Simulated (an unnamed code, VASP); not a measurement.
# Al3Cu: VASP beside the unnamed code

The input INCAR:

```
SYSTEM = Al3Cu
ALGO = Fast
EDIFF = 1E-6
ENCUT = 520
GGA = PE
ISIF = 2
ISMEAR = 0
LASPH = .TRUE.
LCHARG = .FALSE.
LREAL = .FALSE.
LWAVE = .FALSE.
NBANDS = 18
NELM = 100
PREC = Accurate
SIGMA = 0.1
```

Contents of KPOINTS:

```
k-points
0
G
  16 16 6
  0 0 0
```

POSCAR

```
Al3Cu
1.0
    2.6612122884      0.0000000000      0.0000000000
    0.0000000000      2.6612122884      0.0000000000
    0.0000000000      0.0000000000      7.4218901565
Al Cu
3 1
Direct
    0.0000000000      0.0000000000      0.5000000000
    0.5000000000      0.5000000000      0.2731718667
    0.5000000000      0.5000000000      0.7268281333
    0.0000000000      0.0000000000      0.0000000000
```

Input for the unnamed code:

```yaml
crystal:
  lattice:
    - [2.6612122884, 0.0, 0.0]
    - [0.0, 2.6612122884, 0.0]
    - [0.0, 0.0, 7.4218901565]
  atoms:
    - { symbol: Al, position: [0.0, 0.0, 0.5] }
    - { symbol: Al, position: [0.5, 0.5, 0.2731718667] }
    - { symbol: Al, position: [0.5, 0.5, 0.7268281333] }
    - { symbol: Cu, position: [0.0, 0.0, 0.0] }
basis:
  ecutwfc: 420
kpoints:
  mp_grid: { grid: [16, 16, 6] }
hamiltonian:
  xc: pbe
scf:
  occupations: { method: gaussian, width: 0.1 }
output:
  forces: true
  stress: true
  eigenvalues: true
```

Alike in both runs: task single point; functional PBE; k mesh 16 × 16 × 6; occupations gaussian, width 0.1 eV; no spin polarisation.

```csv
,VASP,unnamed code
version,VASP 6.6.1,unnamed code
potentials or method,"VASP PAW PBE potentials, release 64 (Al, Cu)","scalar-relativistic, plane waves, PAW"
plane-wave cutoff (eV),520,420
valence electrons in the cell,20,28
```

The unnamed code gave:

```
gap on the k mesh at the Fermi level (eV)       : none
pressure (GPa)                                  : 21.8
largest component of the traceless stress (GPa) : 0.64
rms of the force components (eV/Å)              : 1.270
```

What did VASP give for the same quantities?

gap on the k mesh at the Fermi level (eV): none; pressure (GPa): 22.0; largest component of the traceless stress (GPa): 0.71; rms of the force components (eV/Å): 1.263.

Atom by atom the forces differ by 0.007 eV/Å (rms over components). A gap of «none» marks a metal or a gap that the smearing closes. With one functional, cell and mesh, what is left measures potentials, basis and numerics. The two sets of potentials don't hold the same shells in valence.

Caveats: so large a pressure means that the cell lies far from this level's equilibrium, or that cutoff or potentials fall short (VASP); forces of over 1 eV/Å show positions far from the minimum, so gaps and moduli don't describe the material at rest.
